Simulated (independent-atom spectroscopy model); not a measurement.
# La₂PdO₄: microprobe k-ratios

Material: La₂PdO₄, density 7.174 g/cm³ (from a cell in the Crystallography Open Database). k-ratios are calculated against notional pure-element standards by Monte Carlo with 8000 tracks; absorption is included, secondary fluorescence is not, and H to Be give no line. Absorption of lines under 1 keV comes from tables that are poor there, so their k-ratios are uncertain by tens of per cent; lines near an edge of the matrix are ill-defined too.

Input settings:

```yaml
task: "epma"
elements: ["La", "Pd", "O"]
counts: [2, 1, 4]
density: 7.174   # g/cm^3
beam_energy: 10.0   # keV
take_off_angle: 40   # deg
```

Beam 10 keV at normal incidence, take-off angle 40°.

```
 line  mass share (%)  k-ratio  k / mass fraction  escaping fraction  mean depth (nm)
La Lα            62.0    0.547               0.88               0.96               89
Pd Lα            23.7    0.223               0.94               0.90              110
 O Kα            14.3    0.106               0.74               0.44              140
```

Run: 0.40 s of CPU time on 1 thread of Intel(R) Xeon(R) Processor @ 2.60GHz (shared host), peak memory 0.87 GiB. The time includes the standards where they had not yet been cached.
